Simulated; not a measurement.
NaLuO2 (R-3m) from a database of computed structures, relaxed with r2SCAN. It is trigonal, R-3m (No. 166); a = 3.317 Å, c = 16.439 Å in the conventional setting, 13.05 Å³ an atom. Around Na lie 6 O at 2.48 Å; around Lu lie 6 O at 2.24 Å; around O lie 3 Lu at 2.24 Å and 3 Na at 2.48 Å.

The axes x, y and z are those of this cell:
```xyz
4
Lattice="1.6586 0.9576 5.4798 -1.6586 0.9576 5.4798 0.0000 -1.9151 5.4798" Properties=species:S:1:pos:R:3 pbc="T T T"
Na    0.0000    0.0000    0.0000
Lu    0.0000    0.0000    8.2197
O     0.0000    0.0000    3.8970
O     0.0000    0.0000   12.5424
```

Unstrained: PBE gives a direct gap of 3.770 eV at Γ. With r2SCAN the gap is 4.417 eV and direct, at Γ. HSE06 gives a direct gap of 5.590 eV at Γ. Meshes: PBE 10×10×10, r2SCAN 10×10×10, HSE06 6×6×6. Strains are changes of length per length. After each strain the atoms were relaxed again with r2SCAN in this cell and within any symmetry left, so distortions that break it or need a larger cell weren't tested; points keep the names that they have in the unstrained zone. Calculated for a static, non-magnetic cell.

Question: Estimate what isotropic +3.62 % on every length does to the gap.

Answer: PBE: the gap goes from 3.770 to 3.142 eV (-0.628 eV); with r2SCAN the top three valence levels at Γ, grouped 2+1 from the top over 120 meV, become 2+1 over 145 meV. r2SCAN: the gap goes from 4.417 to 3.770 eV (-0.647 eV). HSE06: the gap goes from 5.590 to 4.819 eV (-0.771 eV). The r2SCAN energy rises by 44.4 meV an atom.

Question: Estimate what epitaxial +0.86 % in the xy plane, free normal strain -0.43 % does to the gap.

Answer: PBE: the gap goes from 3.770 to 3.697 eV (-0.073 eV); with r2SCAN the top three valence levels at Γ, grouped 2+1 from the top over 120 meV, become 2+1 over 95 meV. r2SCAN: the gap goes from 4.417 to 4.342 eV (-0.075 eV). HSE06: the gap goes from 5.590 to 5.495 eV (-0.095 eV). The r2SCAN energy rises by 1.8 meV an atom.

Question: Estimate what uniaxial +5.11 % along y, other directions held does to the gap.

Answer: PBE: the gap goes from 3.770 to 3.371 eV (-0.399 eV); with r2SCAN the top three valence levels at Γ, grouped 2+1 from the top over 120 meV, become 1+1+1 over 167 meV. r2SCAN: the gap goes from 4.417 to 4.010 eV (-0.407 eV). HSE06: the gap goes from 5.590 to 5.111 eV (-0.479 eV). The r2SCAN energy rises by 25.6 meV an atom.

Question: Estimate what biaxial +2.66 % in x and y, z held does to the gap.

Answer: PBE: the gap goes from 3.770 to 3.462 eV (-0.308 eV); with r2SCAN the top three valence levels at Γ, grouped 2+1 from the top over 120 meV, become 2+1 over 76 meV. r2SCAN: the gap goes from 4.417 to 4.100 eV (-0.317 eV). HSE06: the gap goes from 5.590 to 5.200 eV (-0.390 eV). The r2SCAN energy rises by 17.6 meV an atom.

Spin-orbit coupling is left out.

The splittings at Γ are without spin-orbit coupling, which regroups them where it is of like size.

Wall time of the runs with 4 atoms in the input: PBE single point (5 runs), 3.2 to 7.6 s each; r2SCAN single point (5 runs), 7.6 to 18 s each; HSE06 single point (5 runs), 91 s to 2.1 min each. They ran on 4 threads of Arm Neoverse V1. Launch command: `dft run input.yaml --threads 4 --pin off --max-ram 4608MiB --backend cpu --events-out ev --progress --plain --runs-dir out`. This isn't a like-for-like benchmark. The hosts were shared, so the times are rough. The program was a development build.
